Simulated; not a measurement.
Geometry optimisation: input, command and trajectory.

```yaml
crystal:
  lattice:
    - [3.5179853091, 2.0311097652, 2.8932183492]
    - [-3.5179853091, 2.0311097652, 2.8932183492]
    - [0.0, -4.0622195304, 2.8932183492]
  atoms:
    - { symbol: Ag, position: [0.5335503376, 0.8801222916, 0.0223807831] }
    - { symbol: Ag, position: [0.0223807831, 0.5335503376, 0.8801222916] }
    - { symbol: Ag, position: [0.8801222916, 0.0223807831, 0.5335503376] }
    - { symbol: S, position: [0.0367397715, 0.0367397715, 0.0367397715] }
    - { symbol: I, position: [0.4961068163, 0.4961068163, 0.4961068163] }
basis:
  ecutwfc: 420
kpoints:
  mp_grid: { grid: [6, 6, 6] }
hamiltonian:
  xc: pbe
scf:
  occupations: { method: gaussian, width: 0.02 }
output:
  forces: true
  stress: true
  eigenvalues: true
relax:
  adjacent_minimum: "off"
  f_tol: 0.01
  max_steps: 30
  cell: { stress_tol: 0.1, fix: [volume] }
```

```bash
dft run input.yaml --threads 1 --pin off --max-ram 2560MiB --backend cpu --events-out ev --progress --plain --runs-dir out
```

The calculation used DFT PBE, scalar-relativistic, plane waves, PAW.

The volume is held at 1.03 times that of the relaxed cell.

Of 4 frames 3 are shown, positions in Å and forces in eV/Å; the SCF threshold varies from step to step. Steps run on the plane waves of an earlier cell, with a Pulay correction in the pressure. The basis is chosen afresh for the last frame, the zero of the energies, and at times for earlier ones too; energy and pressure step there, also at an unchanged geometry.

```xyz
5
Lattice="3.5180 2.0311 2.8932 -3.5180 2.0311 2.8932 0.0000 -4.0622 2.8932" Properties=species:S:1:pos:R:3:forces:R:3 pbc="T T T" step=1 free_energy_over_end_meV_per_atom=0.60 pressure_GPa=-1.36
Ag   -1.2192    2.7804    4.1548    0.0038    0.0025    0.0152
Ag   -1.7983   -2.4461    4.1548   -0.0041    0.0021    0.0152
Ag    3.0175   -0.3343    4.1548    0.0002   -0.0046    0.0152
S     0.0000    0.0000    0.3189    0.0000    0.0000   -0.1028
I     0.0000    0.0000    4.3060    0.0000    0.0000    0.0571
5
Lattice="3.5121 2.0277 2.9030 -3.5121 2.0277 2.9030 0.0000 -4.0554 2.9030" Properties=species:S:1:pos:R:3:forces:R:3 pbc="T T T" step=2 free_energy_over_end_meV_per_atom=0.06 pressure_GPa=-1.18
Ag   -1.2248    2.7709    4.1677   -0.0059   -0.0051    0.0043
Ag   -1.7873   -2.4461    4.1677    0.0074   -0.0026    0.0043
Ag    3.0121   -0.3247    4.1677   -0.0015    0.0077    0.0043
S     0.0000    0.0000    0.2940    0.0000    0.0000   -0.0224
I     0.0000    0.0000    4.3499    0.0000    0.0000    0.0099
5
Lattice="3.5102 2.0266 2.9061 -3.5102 2.0266 2.9061 0.0000 -4.0532 2.9061" Properties=species:S:1:pos:R:3:forces:R:3 pbc="T T T" step=4 free_energy_over_end_meV_per_atom=0.00 pressure_GPa=-1.11
Ag   -1.2296    2.7650    4.1726   -0.0025   -0.0029    0.0016
Ag   -1.7798   -2.4473    4.1726    0.0038   -0.0007    0.0016
Ag    3.0093   -0.3177    4.1726   -0.0013    0.0036    0.0016
S     0.0000    0.0000    0.2829    0.0000    0.0000   -0.0012
I     0.0000    0.0000    4.3646    0.0000    0.0000   -0.0037
```

It took 84 s on 1 thread of Arm Neoverse V2, on a shared host, peak memory 0.46 GiB.